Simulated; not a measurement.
# CuO (P1): projected density of states with PBE

Aim: the projected density of states of CuO with PBE.

Everything below comes from runs of the program. Logs are shortened: lines on timing, memory, paths and dates and some standing lists are left out, and cuts for length are marked.

## (1) The cell of the first run

The typed cell holds 2 atoms: a = 2.993 Å, b = 2.993 Å, c = 2.993 Å, α = 60.00°, β = 60.00°, γ = 60.00°.

The cell comes from a database or a generator and needn't be the stable form of this composition.

## (2) Projected density of states, PBE (atom 2 moved 0.45 Å)

Input file input.yaml:

```yaml
crystal:
  lattice:
    - [0.0, 2.11656, 2.11656]
    - [2.11656, 0.0, 2.11656]
    - [2.11656, 2.11656, 0.0]
  atoms:
    - { symbol: Cu, position: [0.02949772, 0.02810087, 0.90802599] }
    - { symbol: O, position: [0.47050228, 0.47189913, 0.59197401] }
kpoints:
  mp_grid: { grid: [11, 11, 11] }
  band_path:
    path:
      - [0.0, 0.0, 0.0]
      - [0.5, 0.0, 0.5]
      - [0.5, 0.25, 0.75]
      - [0.375, 0.375, 0.75]
      - [0.0, 0.0, 0.0]
      - [0.5, 0.5, 0.5]
      - [0.625, 0.25, 0.625]
      - [0.5, 0.25, 0.75]
    npoints: 8
scf:
  occupations: { method: fermi_dirac, width: 0.05 }
hamiltonian:
  xc: pbe
  pseudopotentials: { kind: all_electron, lapw: { basis_error: 0.002 } }
output:
  forces: true
  stress: true
  eigenvalues: true
  fatbands: true
  dos: { projected: true, de: 0.2, e_range: [-14, 6] }
  populations: true
```

Potentials or basis: all-electron LAPW, scalar-relativistic.

The run is started by

```console
$ dft run input.yaml --threads 1 --pin off --max-ram 3072MiB --backend cpu --events-out ev --progress --plain --runs-dir out
```

The program printed:

```text
Warning: RAYON_NUM_THREADS=1 ignored (pool sized by the plan → 1); use --threads N
Cu: projections on atomic orbitals take those of the free atom 1s2 2s2 2p6 3s2 3p6 3d10 4s1, of charge +0.00 (hamiltonian.pseudopotentials.projection_atoms)
O: projections on atomic orbitals take those of the free atom 1s2 2s2 2p4, of charge +0.00 (hamiltonian.pseudopotentials.projection_atoms)
LAPW: plane waves up to 10.740 Å⁻¹, error target 2.0e-3 eV per atom; small_component_spin mean_spin; O in spheres of 0.840 Å, 8 of its electrons in bands, Dirac shells []; Cu in spheres of 1.041 Å, 19 of its electrons in bands, Dirac shells [] (how accurate: hamiltonian.pseudopotentials.lapw.basis_error, Limitations)
Engine: dft, x86_64-unknown-linux-gnu
Pseudopotentials: kind: all_electron
Pseudopotential: Cu, LAPW, valence charge 19, lapw/all_electron/scalar/gaussian/Cu, Koelling and Harmon's equation, gaussian nucleus
Pseudopotential: O, LAPW, valence charge 8, lapw/all_electron/scalar/gaussian/O, Koelling and Harmon's equation, gaussian nucleus
Functional definition: PBE
  parameter kappa = 0.804
  parameter beta = 0.06672455060314922
  exchange = pbe_x(kappa = kappa, mu = beta*pi^2/3)
  correlation = pbe_c(beta = beta)
Crystal: 2 atoms, lattice volume = 18.964 Å³
Basis set: ecut = 439.4420989525001 eV, 411 PW (Γ), exchange–correlation at level 2
Bands: 18, of which v1, the nominal top of the filled ones, is band 14 counted from 1 (13 counted from 0)
Symmetry: 1 space group operations
Space group: P1 (ITA 1), of the structure as read, at distance tolerance 2.7e-5 Å
k-points: 666 of 1331 (time reversal used)
Non-local potential: Cu, projectors of the file, none
Non-local potential: O, projectors of the file, none
Initial density: superposition of atomic densities (chi_scale 0.1, normalization cell, long waves kept (reshape's long-wave potential 0.00 eV rms))
Initial wavefunctions: plane waves of lowest kinetic energy (no species holds an atomic orbital)
Functional: x = pbe(κ = 0.804, μ = 0.2195149727645171), c = pbe(β = 0.06672455060314922)
iter 1 solved again at ethr=2.38e-2 eV; its pass at ethr=1.00e-1 eV (dr2=6.44e0 eV) is discarded
SCF iter   1: F=—  HF=-47083.603709 eV  |F-HF|=—  |Δ(HF+E_count)|=         —  Δρ=1.72e-1  dr2=6.44e0  ethr=2.38e-2  ⟨swp⟩=2.0  Hψ=76376  notcnv=0
preconditioner: auto → none  [metal: Δε(μ)=0.002 eV  Ē_g=14.678 eV  σ=0.050 eV  W_gap=0.01  n_scr=8 (ndim 8)  ℏωp=35.2 eV  f_vac=0.000  D(μ)=3.75/eV (n_scr^D=64)  sad-step TF]
SCF iter   2: F=—  HF=-47083.060630 eV  |F-HF|=—  |Δ(HF+E_count)|=   5.43e-1  Δρ=8.42e-2  dr2=1.10e0  ethr=2.38e-2  ⟨swp⟩=2.4  Hψ=35649  notcnv=0
SCF iter   3: F=—  HF=-47080.639457 eV  |F-HF|=—  |Δ(HF+E_count)|=    2.42e0  Δρ=2.48e-2  dr2=1.29e-1  ethr=4.07e-3  ⟨swp⟩=2.4  Hψ=36311  notcnv=0
iter 4 solved again at ethr=9.49e-6 eV; its pass at ethr=4.79e-4 eV (dr2=2.56e-3 eV) is discarded
SCF iter   4: F=—  HF=-47080.605726 eV  |F-HF|=—  |Δ(HF+E_count)|=         —  Δρ=6.69e-3  dr2=2.56e-3  ethr=9.49e-6  ⟨swp⟩=2.0  Hψ=59853  notcnv=0
the basis was enlarged: its passes take 181.6 KiB over the memory plan, 1 of 1 planned eigensolver slots
SCF iter   5: F=—  HF=-47080.593941 eV  |F-HF|=—  |Δ(HF+E_count)|=   1.18e-2  Δρ=1.16e-3  dr2=1.27e-4  ethr=9.47e-6  ⟨swp⟩=3.0  Hψ=34993  notcnv=0
SCF iter   6: F=—  HF=-47080.594001 eV  |F-HF|=—  |Δ(HF+E_count)|=   6.00e-5  Δρ=2.87e-4  dr2=1.06e-5  ethr=4.70e-7  ⟨swp⟩=2.6  Hψ=33622  notcnv=0
SCF iter   7: F=—  HF=-47080.594000 eV  |F-HF|=—  |Δ(HF+E_count)|=   6.03e-7  Δρ=6.53e-5  dr2=5.71e-7  ethr=3.92e-8  ⟨swp⟩=2.0  Hψ=33213  notcnv=0
SCF iter   8: F=-47080.594001 eV  HF=-47080.594001 eV  |F-HF|=2.52e-8  |Δ(HF+E_count)|=   1.62e-7  Δρ=1.15e-5  dr2=2.67e-8  ethr=2.12e-9  ⟨swp⟩=3.0  Hψ=34428  notcnv=0
SCF 1 converged in 8 iterations: F = -47080.594001 eV  dr2 = 2.67e-8
NSCF: frozen V_eff on 57 k-points
SCF converged after 8 iterations
Free energy (F): -47080.594001 eV
Harris-Foulkes:  -47080.594001 eV  (|F-HF|=2.52e-8)
Internal energy: -47080.573258 eV  (E = F + TS)
E sigma→0 (E₀):  -47080.583629 eV
Entropy (-TS):   -0.020743 eV (-10.371 meV/atom)
Fermi energy:    13.096620 eV
--- Per-component energies (eV) ---
  E_band       = -1384.970234
  E_kinetic    = 47857.485608
  E_xc         = -2072.988526
  E_electrostatic = -92865.070341  (all electrons and nuclei)
  E_smearing   = -0.020743  (= −TS)
  E_closure    = 0.000000  (closes the sum)
  E_atoms      = -47071.435960  (free atoms, spherical and without spin; not in F)
  Σ components = -47080.594001   (vs F -47080.594001, Δ=0.00e0)
  Basis errors (estimates in eV, not in F): energy 9.2e-4 per atom: plane waves 8.4e-4 (4.9e-4 summed), levels above the bands 3.7e-151, relativity 2.0e-7, radial functions 8.3e-5, core shells 1.7e-8; eigenvalues (radial functions only) 1.8e-5; not estimated: angular momenta, meshes, grids; target (lapw.basis_error) 2.0e-3; muffin-tin radii O 0.840 Å, Cu 1.041 Å
--- Forces (eV/Å), atoms counted from 1 ---
  atom   1  Cu     0.62181389     0.56585515    -0.39750141
  atom   2  O     -0.62181452    -0.56585500     0.39750605
  max |Σ_I F_I| component: 4.64e-6 eV/Å
--- Stress (GPa, compression-positive) ---
       19.901185      -4.278899       3.549500
       -4.278899      19.048948       3.352879
        3.549500       3.352879      16.339970
  P = ⅓ Tr σ = 18.4300 GPa (184.300 kbar)
--- Band table (eV; the first three rows and the last of 666) ---
  k-point 0: bands = ["-493.2016", "-99.1673", "-56.6027", "-56.5833", "-56.4567", "-6.6603", "8.5033", "8.5588", "9.2022", "10.5941", "10.6282", "12.5514", "12.8636", "12.8974", "14.5442", "29.9917", "31.1833", "31.3042"]
  k-point 1: bands = ["-493.2016", "-99.1672", "-56.6029", "-56.5835", "-56.4579", "-6.5784", "8.4012", "8.4567", "8.9247", "10.6345", "10.6642", "12.1707", "12.9837", "13.0162", "15.2434", "28.4022", "30.9114", "31.0229"]
  k-point 2: bands = ["-493.2016", "-99.1670", "-56.6034", "-56.5840", "-56.4612", "-6.3507", "8.1289", "8.1555", "8.2312", "10.7479", "10.7697", "11.7840", "13.2851", "13.3133", "16.5077", "26.1949", "29.9294", "30.0092"]
  k-point 665: bands = ["-493.2016", "-99.1660", "-56.6151", "-56.5895", "-56.4606", "-5.4486", "5.6245", "7.8929", "8.8166", "10.9051", "10.9990", "11.5410", "12.7216", "13.2943", "19.9944", "22.1432", "26.5732", "28.9092"]
--- Löwdin populations: 2 sites ---
  site symbol       q [e]
     0     Cu     27.9139
     1      O      8.9554
  spilling = 0.003533 (of n_electrons = 37.000000)
```

Run time: 6.2 min. Hardware: 1 thread of AMD EPYC (Zen 3), shared host; peak memory 1.1 GiB.

Results:

* Free energy: -47080.5940 eV
* Pressure: 18.4 GPa
* Largest force: 0.930 eV/Å
* Band gap along the path: none (metal or under the smearing width)
* Loewdin charges: Cu +1.09; O -0.96 e

Forces in eV/Å, atoms in the order of the input:
```
Cu   0.622  0.566 -0.398
O   -0.622 -0.566  0.398
```

Stress tensor (GPa, compression positive):
```
19.90 -4.28  3.55
-4.28 19.05  3.35
 3.55  3.35 16.34
```

Levels at the corners of the path, in eV from the Fermi level:
| point | band 10 | band 11 | band 12 | band 13 | band 14 | band 15 | band 16 | band 17 | band 18 |
| --- | --- | --- | --- | --- | --- | --- | --- | --- | --- |
| Γ | -2.50 | -2.47 | -0.55 | -0.23 | -0.20 | 1.45 | 16.90 | 18.09 | 18.21 |
| X | -1.93 | -1.81 | -1.74 | -1.33 | -1.24 | 5.28 | 11.07 | 11.23 | 16.48 |
| W | -2.10 | -1.76 | -1.74 | -1.56 | -0.37 | 7.33 | 10.80 | 10.88 | 14.05 |
| K | -2.04 | -1.91 | -1.61 | -1.03 | -0.31 | 6.94 | 10.12 | 10.88 | 15.74 |
| Γ | -2.50 | -2.47 | -0.55 | -0.23 | -0.20 | 1.45 | 16.90 | 18.09 | 18.21 |
| L | -2.11 | -2.08 | -1.54 | -0.32 | 0.48 | 6.46 | 9.18 | 14.70 | 15.11 |
| U | -2.71 | -1.94 | -1.64 | -1.42 | -0.21 | 6.78 | 10.46 | 10.95 | 16.43 |
| W | -2.10 | -1.76 | -1.74 | -1.56 | -0.37 | 7.33 | 10.80 | 10.88 | 14.05 |

States per cell in windows of 0.5 eV (zero at the Fermi level; states under -8 eV left out):
```csv
from (eV),total,Cu1 3d,O2 2p,Cu1 4s,O2 2s,Cu1 3p,Cu1 3s
-8.0,0.01,0.00,0.00,0.00,0.00,0.00,0.00
-7.5,0.22,0.04,0.14,0.03,0.00,0.00,0.00
-7.0,0.72,0.14,0.48,0.09,0.01,0.00,0.00
-6.5,0.87,0.15,0.62,0.08,0.01,0.00,0.00
-6.0,0.57,0.18,0.37,0.02,0.00,0.00,0.00
-5.5,1.55,0.59,0.93,0.01,0.00,0.00,0.00
-5.0,1.07,0.40,0.66,0.01,0.00,0.00,0.00
-4.5,0.80,0.30,0.48,0.01,0.01,0.00,0.00
-4.0,0.19,0.08,0.10,0.00,0.00,0.00,0.00
-3.5,0.00,0.00,0.00,0.00,0.00,0.00,0.00
-3.0,0.41,0.40,0.01,0.00,0.00,0.00,0.00
-2.5,2.68,2.56,0.09,0.00,0.01,0.00,0.00
-2.0,2.29,2.07,0.16,0.03,0.02,0.00,0.00
-1.5,1.23,0.95,0.21,0.03,0.04,0.00,0.00
-1.0,0.85,0.57,0.23,0.01,0.02,0.00,0.00
-0.5,1.57,0.91,0.60,0.01,0.01,0.00,0.00
0.0,0.76,0.41,0.32,0.00,0.00,0.00,0.00
0.5,0.21,0.11,0.10,0.00,0.00,0.00,0.00
1.0,0.01,0.00,0.00,0.00,0.00,0.00,0.00
1.5,0.00,0.00,0.00,0.00,0.00,0.00,0.00
2.0,0.01,0.00,0.00,0.01,0.00,0.00,0.00
2.5,0.02,0.00,0.00,0.01,0.01,0.00,0.00
3.0,0.03,0.00,0.01,0.02,0.01,0.00,0.00
3.5,0.05,0.00,0.01,0.03,0.01,0.00,0.00
4.0,0.06,0.00,0.01,0.03,0.01,0.00,0.00
4.5,0.09,0.00,0.02,0.05,0.01,0.00,0.00
5.0,0.12,0.00,0.03,0.07,0.01,0.00,0.00
5.5,0.27,0.00,0.04,0.17,0.02,0.00,0.00
```

Caveat: so large a pressure means that the cell lies far from this level's equilibrium, or that cutoff or potentials fall short; an odd number of electrons without spin polarisation forces a metal; a magnetic or distorted state may lie lower; the run has no spin polarisation; semilocal functionals often make such compounds metallic where correlation or magnetic order opens a gap, which also shifts bond lengths.
